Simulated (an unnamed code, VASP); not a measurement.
# Ti15BO32 (B_Ti): VASP beside the unnamed code

Wanted: the spread between two codes on one cell, functional and k mesh. The cell is taken from a series of runs on this material, whose earlier steps may have relaxed, scaled, displaced or heated it; both programs get it as it stands.

Calculated with the unnamed code; plane waves, with VASP 6.6.1 beside it; PBE and r2SCAN.

**1. Set-up**

The cell holds 48 atoms: 15 Ti, 32 O and 1 B. Cell: a = 7.556 Å, b = 7.556 Å, c = 9.583 Å, α = 90.0°, β = 90.0°, γ = 90.0°. It derives from TiO2 (TiO2 (I4_1/amd)). Nearest the centre at fractional (0.750, 0.250, 0.500): B48 at 0.70 Å, O35 at 1.47 Å, O39 at 1.49 Å, O32 at 1.87 Å, O45 at 1.88 Å, O16 at 2.08 Å, O37 at 2.10 Å, Ti3 at 2.79 Å. The cell carries charge −1.

Coordinates:

```
Ti O B
1.0
     7.55572    0.00000    0.00000
     0.00000    7.55572    0.00000
     0.00000    0.00000    9.58348
Ti O B
15 32 1
Direct
  0.99840 0.00195 0.00042
  0.25447 0.24651 0.50402
  0.98956 0.25031 0.27868
  0.24418 0.00204 0.75205
  0.00149 0.48700 0.00493
  0.25458 0.74646 0.50024
  0.99671 0.75200 0.24782
  0.24617 0.49997 0.75292
  0.51339 0.99915 0.99509
  0.50705 0.24871 0.25835
  0.74605 0.00966 0.72137
  0.50689 0.49402 0.99952
  0.75449 0.74568 0.49609
  0.49808 0.75133 0.24669
  0.74987 0.49289 0.74106
  0.02275 0.25147 0.46711
  0.24742 0.00655 0.95467
  0.99511 0.00615 0.21357
  0.26180 0.24614 0.71071
  0.98936 0.24878 0.04984
  0.25469 0.99429 0.54573
  0.99418 0.00493 0.78578
  0.26733 0.24355 0.29863
  0.00445 0.74434 0.45464
  0.24829 0.50607 0.95906
  0.00476 0.49406 0.21265
  0.25269 0.74671 0.71191
  0.99353 0.75231 0.04536
  0.24852 0.50164 0.54882
  0.99811 0.47138 0.79318
  0.25230 0.75390 0.28843
  0.50555 0.26959 0.47405
  0.75191 0.01052 0.95042
  0.52701 0.00247 0.20714
  0.74194 0.25122 0.65374
  0.49708 0.24918 0.04600
  0.73389 0.97608 0.53274
  0.50671 0.99562 0.78808
  0.74820 0.26361 0.34496
  0.49622 0.74272 0.45107
  0.75143 0.50378 0.95383
  0.51692 0.49818 0.20575
  0.76348 0.73297 0.70148
  0.49400 0.75211 0.04046
  0.72693 0.49493 0.52699
  0.50314 0.48300 0.79348
  0.75302 0.74399 0.28958
  0.68395 0.31591 0.49992
```

**2. VASP: single point, PBE, pair 1**

With cell and atoms fixed, the geometry can't cause a difference; cores, projectors, grids and the points listed under the comparison can.

Lines of VASP's logs that name or quote its potential files are left out.

INCAR

```
SYSTEM = Ti15BO32
PREC = Accurate
ENCUT = 520
EDIFF = 1E-06
NELM = 120
ISMEAR = -1
SIGMA = 0.01
LREAL = Auto
ALGO = Normal
GGA = PE
NELECT = 376
NBANDS = 224
LASPH = .TRUE.
LORBIT = 11
LWAVE = .FALSE.
LCHARG = .FALSE.
ISIF = 2
GGA_COMPAT = .FALSE.
EFERMI = MIDGAP
NCORE = 2
```

POSCAR

```
Ti15BO32
1.0
    7.5557214537      0.0000000000      0.0000000000
    0.0000000000      7.5557214537      0.0000000000
    0.0000000000      0.0000000000      9.5834772461
Ti O B
15 32 1
Direct
    0.9984044111      0.0019546841      0.0004168230
    0.2544719149      0.2465065975      0.5040248018
    0.9895567082      0.2503063590      0.2786827103
    0.2441752731      0.0020443742      0.7520483141
    0.0014863975      0.4870003082      0.0049253183
    0.2545789387      0.7464591987      0.5002379692
    0.9967073757      0.7520024692      0.2478205531
    0.2461661838      0.4999749572      0.7529213899
    0.5133920743      0.9991518341      0.9950875797
    0.5070489351      0.2487083169      0.2583496910
    0.7460492621      0.0096559269      0.7213683364
    0.5068943049      0.4940231180      0.9995182077
    0.7544941374      0.7456821088      0.4960939678
    0.4980787771      0.7513308725      0.2466852304
    0.7498675671      0.4928897355      0.7410627237
    0.0227457614      0.2514722361      0.4671121073
    0.2474229497      0.0065493762      0.9546676151
    0.9951109252      0.0061457001      0.2135696124
    0.2617952714      0.2461353978      0.7107072500
    0.9893550955      0.2487770452      0.0498393320
    0.2546855546      0.9942890900      0.5457292785
    0.9941816316      0.0049318878      0.7857751084
    0.2673331366      0.2435538169      0.2986264956
    0.0044541113      0.7443358188      0.4546377795
    0.2482875700      0.5060708410      0.9590586062
    0.0047602966      0.4940598470      0.2126543836
    0.2526852902      0.7467064902      0.7119137483
    0.9935279225      0.7523098995      0.0453598248
    0.2485244130      0.5016431392      0.5488188418
    0.9981138986      0.4713833273      0.7931801873
    0.2522982962      0.7539020296      0.2884300921
    0.5055525929      0.2695865980      0.4740498312
    0.7519058319      0.0105237784      0.9504227703
    0.5270061824      0.0024733243      0.2071382059
    0.7419398241      0.2512230870      0.6537419116
    0.4970791969      0.2491812963      0.0460003088
    0.7338912460      0.9760755941      0.5327392466
    0.5067124085      0.9956203128      0.7880762983
    0.7481988509      0.2636075073      0.3449555231
    0.4962233975      0.7427167165      0.4510741829
    0.7514278834      0.5037848888      0.9538341153
    0.5169219720      0.4981841261      0.2057486153
    0.7634773047      0.7329677402      0.7014786955
    0.4939989130      0.7521062452      0.0404623141
    0.7269290964      0.4949253326      0.5269870754
    0.5031383671      0.4830018881      0.7934772753
    0.7530211209      0.7439873449      0.2895849002
    0.6839538867      0.3159070675      0.4999207581
```

KPOINTS

```
Automatic mesh
0
Gamma
1 1 1
0 0 0
```

The projector-augmented-wave data sets are Ti_sv, O and B (PBE family, release 64).

Started as:

```sh
$ mpirun -np 8 vasp_gam
```

Numbers of over 12 decimals in the logs are rounded to 6 here.

The program printed:

```text
[banner, memory and clock lines left out]
running    8 mpi-ranks, on    1 nodes
[...]
LDA part: xc-table for (Slater+PW92), standard interpolation
 POSCAR, INCAR and KPOINTS ok, starting setup
[...]
entering main loop
       N       E                     dE             d eps       ncg     rms          rms(c)
DAV:   1     0.745072151277E+04    0.74507E+04   -0.20885E+05   448   0.209E+03
DAV:   2     0.140053082088E+04   -0.60502E+04   -0.58082E+04   448   0.652E+02
DAV:   3    -0.321958654621E+03   -0.17225E+04   -0.16330E+04   552   0.289E+02
DAV:   4    -0.536204911837E+03   -0.21425E+03   -0.21318E+03   600   0.111E+02
DAV:   5    -0.551658184321E+03   -0.15453E+02   -0.15443E+02   712   0.275E+01BRMIX: very serious problems
 the old and the new charge density differ
 old charge density:   375.00000 new  376.00001
    0.892E+01
DAV:   6    -0.424896565465E+03    0.12676E+03   -0.91275E+02   648   0.102E+02    0.355E+01
DAV:   7    -0.422304077251E+03    0.25925E+01   -0.16146E+02   640   0.361E+01    0.220E+01
DAV:   8    -0.422136798817E+03    0.16728E+00   -0.29438E+01   632   0.197E+01    0.100E+01
DAV:   9    -0.421144758503E+03    0.99204E+00   -0.10453E+01   648   0.110E+01    0.335E+00
[...]
DAV:  18    -0.421178161337E+03   -0.28532E-05   -0.94967E-06   576   0.114E-02    0.547E-03
DAV:  19    -0.421178162658E+03   -0.13210E-05   -0.20170E-06   360   0.636E-03    0.237E-03
DAV:  20    -0.421178162705E+03   -0.47134E-07   -0.86742E-07   272   0.324E-03
   1 F= -.42117816E+03 E0= -.42117816E+03  d E =0.000000E+00
```

OUTCAR, selected parts (step 2):

```text
  Total       12.6201101     12.0658522     30.0363264     -0.6405635     -0.1485310      0.0544260
  in kB       36.9571720     35.3340640     87.9594293     -1.8758485     -0.4349633      0.1593830
  external PRESSURE =      53.4168884 kB  Pullay stress =       0.0000000 kB

 POSITION                                       TOTAL-FORCE (eV/Angst)
 -----------------------------------------------------------------------------------
      7.54367      0.01477      0.00399         0.051292     -0.043657      0.004176
      1.92272      1.86254      4.83031         0.115959     -0.030317     -0.023485
      7.47681      1.89125      2.67075         0.020938     -0.005913     -0.164917
      1.84492      0.01545      7.20724        -0.019857     -0.022976      0.014582
      0.01123      3.67964      0.04720         0.026426      0.071949     -0.017212
      1.92353      5.64004      4.79402        -0.018263      0.007980     -0.000567
      7.53084      5.68192      2.37498        -0.001617     -0.003320     -0.013850
      1.85996      3.77767      7.21561        -0.020996      0.034649      0.046149
      3.87905      7.54931      9.53640        -0.072597     -0.021113      0.026263
      3.83112      1.87917      2.47589         0.034907     -0.017571     -0.041071
      5.63694      0.07296      6.91322         0.019062     -0.024974      0.168359
      3.82995      3.73270      9.57886        -0.011930      0.012120      0.005098
      5.70075      5.63417      4.75431         0.048377     -0.121380      0.030159
      3.76334      5.67685      2.36410        -0.029591      0.003197     -0.064454
[...]
-----------------------------------------------------------------------------------
    total drift:                                0.010520      0.003014      0.011745

  FREE ENERGIE OF THE ION-ELECTRON SYSTEM (eV)
  ---------------------------------------------------
  free  energy   TOTEN  =      -421.1781627048 eV

  energy  without entropy=     -421.1781627048  energy(sigma->0) =     -421.17816270

[... 3 further parts left out ...]
[key lines of the parts left out:]
E-fermi :   4.3254
```

The run ends at a pressure of 5.34 GPa, with forces up to 0.38 eV/Å.

**3. The unnamed code: single point, PBE, pair 1**

The unnamed code runs on its default PAW (the set named soft_2) files.

The same cell, functional, mesh and smearing now go to the unnamed code.

input.yaml

```yaml
crystal:
  checkpoint: "../qm1.relax.run"
  host: checkpoint
total_charge: -1
basis:
  ecutwfc: 420
  xc_grid: 2
hamiltonian:
  xc: pbe
kpoints:
  mp_grid: { grid: [1, 1, 1] }
scf:
  occupations: { method: fermi_dirac, width: 0.01 }
  max_iter: 100
output:
  forces: true
  eigenvalues: true
  charged_corrections:
    epsilon: [6.86, 6.86, 6.3]
    static_epsilon: [66.3, 66.3, 30.29]
    defect_position: [0.75, 0.25, 0.5]
checkpoint:
  write: "../qm1.pbe.run"
  compress: false
  write_wavefunctions: false
  write_every: 100000
```

Started as:

```sh
$ dft run input.yaml --threads 4 --pin off --max-ram 6594MiB --backend cpu --events-out ev --progress --plain --runs-dir out
```

The program printed:

```text
crystal.checkpoint: the structure is that of <dir>, a `relax` run, at its step 12: its result, under r2scan at a charge of -1 e; 48 atoms read, 0 with a starting moment; this deck's functional is pbe; no density is read with it (checkpoint.read); crystal.structure_sha256 for this input is
Engine: dft, aarch64-unknown-linux-gnu
Pseudopotentials: kind: paw
Pseudopotential: Ti, paw, valence charge 12, recommended cutoff 420 eV (normal), Ti.paw
Pseudopotential: O, paw, valence charge 6, recommended cutoff 420 eV (normal), O.paw
Pseudopotential: B, paw, valence charge 3, recommended cutoff 420 eV (normal), B.paw
Functional definition: PBE
  parameter kappa = 0.804
  parameter beta = 0.066725
  exchange = pbe_x(kappa = kappa, mu = beta*pi^2/3)
  correlation = pbe_c(beta = beta)
Crystal: 48 atoms, lattice volume = 547.110 Å³
Basis set: ecut = 420 eV, 10697 PW (Γ), exchange–correlation on 108×108×144 points (8 copies of the dense FFT grid, shifted against one another)
Bands: 236, of which v1, the nominal top of the filled ones, is band 188 counted from 1 (187 counted from 0)
Symmetry: 1 space group operations
Space group: P1 (ITA 1), of the structure as read, at distance tolerance 8.2e-5 Å
k-points: 1
Non-local potential: Ti, projectors of the file, l = 0: 3, l = 1: 2, l = 2: 3, l = 3: 1
Non-local potential: O, projectors of the file, l = 0: 2, l = 1: 2, l = 2: 1
Non-local potential: B, projectors of the file, l = 0: 2, l = 1: 2, l = 2: 1
PAW form: soft (Blöchl's): semilocal exchange-correlation on the pseudo side does not see the compensation charge
PAW one-centre angular grid: Ti, 590 points (default); XC on 64 Gauss nodes
PAW one-centre angular grid: O, 110 points (default); XC on 64 Gauss nodes
PAW one-centre angular grid: B, 110 points (default); XC on 64 Gauss nodes
Initial density: superposition of atomic densities (neutral atoms scaled as one to the charged cell's electrons: chi_scale 0, normalization atom), corrected by the library's trained network
Initial wavefunctions: pseudopotential atomic-orbital guess
Functional: x = pbe(κ = 0.804, μ = 0.219515), c = pbe(β = 0.066725)
SCF iter   1: F=—  HF=-55863.890164 eV  |F-HF|=—  |Δ(HF+E_count)|=         —  Δρ=7.30e-3  dr2=2.56e-1  ethr=1.77e-3  ⟨swp⟩=5.0  Hψ=838  notcnv=0  defer=34
preconditioner: auto → Resta (q_TF=auto, 2.563 Å⁻¹)  ε∞=7.5  [insulator: Δε(μ)=2.440 eV  Ē_g=9.965 eV  σ=0.010 eV  W_gap=1.00  n_scr=138 (ndim 8)  ℏωp=25.4 eV  f_vac=0.104  D(μ)=0.00/eV (n_scr^D=0)  ε∞_Penn≈7.5]
SCF iter   2: F=—  HF=-55863.842163 eV  |F-HF|=—  |Δ(HF+E_count)|=   4.80e-2  Δρ=3.39e-3  dr2=4.68e-2  ethr=6.81e-5  ⟨swp⟩=3.0  Hψ=458  notcnv=0  defer=44
SCF iter   3: F=—  HF=-55863.840501 eV  |F-HF|=—  |Δ(HF+E_count)|=   1.66e-3  Δρ=1.83e-3  dr2=2.16e-2  ethr=1.24e-5  ⟨swp⟩=3.0  Hψ=300  notcnv=0  defer=26
automatic band count: iteration 3 solves 218 bands in place of 236: the levels show a gap, and the empty bands left out lie too high to hold charge; the band table lists the bands solved (type scf.n_extra_bands for more)
SCF iter   4: F=—  HF=-55863.838588 eV  |F-HF|=—  |Δ(HF+E_count)|=   1.91e-3  Δρ=5.78e-4  dr2=2.20e-3  ethr=5.74e-6  ⟨swp⟩=2.0  Hψ=294  notcnv=0  defer=26
SCF iter   5: F=—  HF=-55863.838901 eV  |F-HF|=—  |Δ(HF+E_count)|=   3.13e-4  Δρ=3.55e-4  dr2=7.61e-4  ethr=5.85e-7  ⟨swp⟩=2.0  Hψ=316  notcnv=0  defer=26
SCF iter   6: F=—  HF=-55863.838936 eV  |F-HF|=—  |Δ(HF+E_count)|=   3.56e-5  Δρ=1.40e-4  dr2=1.18e-4  ethr=2.02e-7  ⟨swp⟩=2.0  Hψ=324  notcnv=0  defer=26
SCF iter   7: F=—  HF=-55863.839017 eV  |F-HF|=—  |Δ(HF+E_count)|=   8.08e-5  Δρ=8.56e-5  dr2=4.32e-5  ethr=3.14e-8  ⟨swp⟩=2.0  Hψ=320  notcnv=0  defer=26
SCF iter   8: F=—  HF=-55863.838877 eV  |F-HF|=—  |Δ(HF+E_count)|=   1.41e-4  Δρ=3.14e-5  dr2=4.97e-6  ethr=1.15e-8  ⟨swp⟩=2.0  Hψ=391  notcnv=0  defer=26
SCF iter   9: F=—  HF=-55863.838880 eV  |F-HF|=—  |Δ(HF+E_count)|=   3.42e-6  Δρ=1.44e-5  dr2=1.25e-6  ethr=1.32e-9  ⟨swp⟩=2.0  Hψ=288  notcnv=0  defer=26
SCF iter  10: F=—  HF=-55863.838881 eV  |F-HF|=—  |Δ(HF+E_count)|=   8.63e-7  Δρ=7.83e-6  dr2=3.07e-7  ethr=3.32e-10  ⟨swp⟩=2.0  Hψ=320  notcnv=0  defer=26
SCF iter  11: F=-55863.838881 eV  HF=-55863.838881 eV  |F-HF|=3.06e-10  |Δ(HF+E_count)|=   2.44e-7  Δρ=3.33e-6  dr2=6.72e-8  ethr=2.66e-11  ⟨swp⟩=11.0  Hψ=927  notcnv=0
SCF 1 converged in 11 iterations: F = -55863.838881 eV  dr2 = 6.72e-8
  greatest PAW one-centre occupation: 0.999 electrons in one spin orbital (limit 2), on the Ti atom at site 14 (counted from 0), in its partial waves of l = 0
SCF converged after 11 iterations
Free energy (F): -55863.838881 eV
Harris-Foulkes:  -55863.838881 eV  (|F-HF|=3.06e-10)
Internal energy: -55863.838881 eV  (E = F + TS)
E sigma→0 (E₀):  -55863.838881 eV
Fermi energy:    8.133164 eV
--- Per-component energies (eV) ---
  E_band       = -3534.594876
  E_kinetic    = 9769.439281
  E_local      = -28071.667213  (includes V_loc(G=0)·N_el)
  E_nonlocal   = 1589.286950
  E_hartree    = 10872.447220
  E_xc         = -3881.164232
  E_vxc        = -4914.150400  (∫ρ·V_xc dr)
  E_paw        = -20816.610592  (= ΣΔE_a)
  E_vpaw       = -3652.477027  (= ΣTr[D̂ρ^β])
  E_aug_tail   = 0.080942  (compensation charges beyond the density's cutoff)
  E_ewald      = -25325.651237
  E_smearing   = -0.000000  (= −TS)
  E_closure    = 0.000000  (closes the sum)
  E_deformation_potential = -16.777502  (in the stress; not in F)
  Σ components = -55863.838881   (vs F -55863.838881, Δ=0.00e0)
--- Forces (eV/Å), atoms counted from 1 ---
  atom   1  Ti     0.05647637    -0.05493709    -0.00263577
  atom   2  Ti     0.03239862    -0.03117187    -0.03424137
  atom   3  Ti     0.01992986    -0.00067834    -0.09044104
  atom   4  Ti    -0.03265783    -0.00220152     0.01072810
  atom   5  O     -0.16680872     0.00253485     0.17857671
  atom   6  O      0.01426883     0.02109463     0.10908827
  atom   7  O      0.01630799     0.05082717     0.07014956
  atom   8  O      0.04751299     0.00658188     0.09025373
  atom   9  O     -0.02138486    -0.02882262    -0.00569221
  atom  10  O     -0.00257447    -0.00504530    -0.08638229
  atom  11  O     -0.05903290    -0.01236552    -0.06866754
  atom  12  O     -0.01914024    -0.00228107    -0.09153712
  atom  13  Ti     0.02470102     0.02392305    -0.01296312
  atom  14  Ti    -0.00994915     0.00348295     0.00032001
  atom  15  Ti    -0.00513181     0.00185908    -0.00781746
  atom  16  Ti    -0.02134463     0.04457355     0.03567344
  atom  17  O      0.01465373    -0.00355723     0.08582325
  atom  18  O      0.00454823     0.04306512     0.09002780
  atom  19  O      0.02745495    -0.03305582     0.08496458
  atom  20  O      0.02417108     0.00779557     0.07655653
  atom  21  O     -0.02125763    -0.00595226    -0.11171007
  atom  22  O     -0.01896211    -0.00901437    -0.09189206
  atom  23  O     -0.01859676    -0.05913552    -0.07513289
  atom  24  O     -0.00557889     0.00794523    -0.06927993
[...]
atom  41  O      0.01739649    -0.00423187     0.09108884
  atom  42  O      0.01836782     0.04429044     0.05637978
  atom  43  O      0.04713441    -0.00041266     0.08540718
  atom  44  O      0.03237580     0.02685069     0.09416784
  atom  45  O     -0.04001594     0.00138894    -0.09309210
  atom  46  O      0.02311715     0.10886675    -0.07413261
  atom  47  O     -0.00564311    -0.04538506    -0.08445621
  atom  48  O     -0.00997067    -0.00989156    -0.09046112
  max |Σ_I F_I| component: 1.68e-5 eV/Å
--- Charged-cell corrections in eV (Makov–Payne, q = -1.000 e, ε = [6.860, 6.860, 6.300] of the electrons, [66.300, 66.300, 30.290] with the ions) ---
  F (periodic)     = -55863.838881  (uncorrected; the corrections below are reported, never added to it)
  E_corr1          = +0.364147  (monopole, q²α_M/2ε̄L, of the cell on which ε is isotropic)
  F Makov-Payne    = n/a  (the rows are of the electrons' constant alone; dft place-levels tells what screens the charge)
  no potential alignment in this run, which stands beside a crystal: run the host's input off dft write-host-input, and read the two finished runs by dft place-levels (neither reads a slab, a wire or a sheet, whose cell leaves a vacuum)
--- Band table (eV) ---
  k-point 0: bands = [... 184 lower, 6.8413, 6.8918, 6.9074, 6.9708, 9.2955, 9.5185, 9.6214, 10.0232, ... 26 higher]
```

The job ended after 4.3 s (4 threads of Arm Neoverse V2, shared host).

The column dr2 measures how far the density is from self-consistency, as an energy; F and HF (Harris–Foulkes) agree once it is small.

**4. Comparison**

Known differences besides the potentials themselves: the cutoff is 420 eV in the unnamed code and 520 eV in VASP (PREC = Accurate, projectors in real space). Total energies have different zeros and are not compared.

Compared:

| quantity | unnamed code | VASP | difference |
| --- | --- | --- | --- |
| gap on the k mesh (eV) | 2.325 | 2.303 | +0.021 |

Forces on 8 of the 48 atoms, those with the largest forces and the largest differences (eV/Å; atoms numbered as in POSCAR):

| atom | unnamed code x, y, z | VASP x, y, z |
| --- | --- | --- |
| Ti2 | 0.032, -0.031, -0.034 | 0.116, -0.030, -0.023 |
| Ti3 | 0.020, -0.001, -0.090 | 0.021, -0.006, -0.165 |
| Ti11 | -0.002, -0.032, 0.094 | 0.019, -0.025, 0.168 |
| O16 | -0.167, 0.003, 0.179 | -0.253, 0.009, 0.261 |
| O28 | -0.021, -0.006, -0.112 | -0.027, -0.025, -0.142 |
| O37 | -0.049, 0.175, -0.179 | -0.061, 0.263, -0.260 |
| O45 | 0.023, 0.109, -0.074 | 0.030, 0.133, -0.081 |
| B48 | 0.093, -0.114, 0.009 | 0.129, -0.150, 0.008 |

The forces differ by 26 meV/Å r.m.s., which is 33.8 % of the r.m.s. force of 0.076 eV/Å (both taken over all components). A gap on the mesh is an upper bound, since the band edges may lie between its points. The cell carries a charge of -1 e against a uniform background, so its pressure also hangs on how the neutralising background is counted, and in a defect's cell a gap may be the spacing between its levels.

**5. The unnamed code: single point, PBE, pair 2**

A single point takes one fixed geometry, so differences don't come from the geometry; what else differs is listed under the comparison.

The cell is taken from a series of runs on this material, whose earlier steps may have relaxed, scaled, displaced or heated it; both programs get it as it stands.

input.yaml, the sections that differ from step 3:

```yaml
crystal:
  checkpoint: "../q0_M1.relax.run"
  host: checkpoint
magnetization:
  spin_polarized: true
  initial_magnetization: 1
  spin_locking: { lock_magnetization: hard }
checkpoint:
  write: "../q0_M1.pbe.run"
  compress: false
  write_wavefunctions: false
  write_every: 100000
# basis, hamiltonian, kpoints, scf, output: as in step 3
# total_charge: removed
```

The program printed:

```text
[...]
Crystal: 48 atoms, lattice volume = 547.110 Å³
Basis set: ecut = 420 eV, 10697 PW (Γ), exchange–correlation on 108×108×144 points (8 copies of the dense FFT grid, shifted against one another)
Bands: 236, of which v1, the nominal top of the filled ones, is band 188 counted from 1 (187 counted from 0)
Symmetry: 1 space group operations
[...]
k-points: 1
[...]
Starting moments: Σ|m| = 1 μB on 2 of 48 sites
[...]
atom  45  O     -0.00400866     0.01578142    -0.11448771
  atom  46  O      0.08457467    -0.14750454    -0.20469402
  atom  47  O      0.07150312     0.00405891    -0.08348199
  atom  48  O      0.02767303     0.05245622    -0.08073833
  max |Σ_I F_I| component: 1.20e-5 eV/Å
--- Band table (eV) ---
  k-point 0 ↑: bands = [... 184 lower, 6.7947, 6.8237, 6.8474, 6.9154, 9.2808, 9.5175, 9.6619, 9.9038, ... 44 higher]
  k-point 0 ↓: bands = [... 184 lower, 6.8266, 6.8894, 6.9429, 7.5259, 9.2827, 9.5245, 9.6652, 9.9025, ... 44 higher]
[key lines of the parts left out:]
Free energy (F): -55870.857407 eV
Fermi energy:    7.234706 (↑ 8.098099, ↓ 7.234396) eV
```

Wall time 15 s (4 threads of Arm Neoverse V2, shared host).

(Part 1 of 2 ends here.)

[Lines on the potential files, build, host, timing and source positions are cut from VASP's logs without a mark.]

[Logs are printed without paths, hosts, clocks, repeated set-up lines and the standing remarks that a program may print on its own settings, such as how far it seeks lower states.]

[Hosts, paths, dates, database ids (printed as entryN), source tags and the programs' standing remarks are cut or masked in the printed files.]

[VASP runs that did not converge can be left out without a line of their own.]
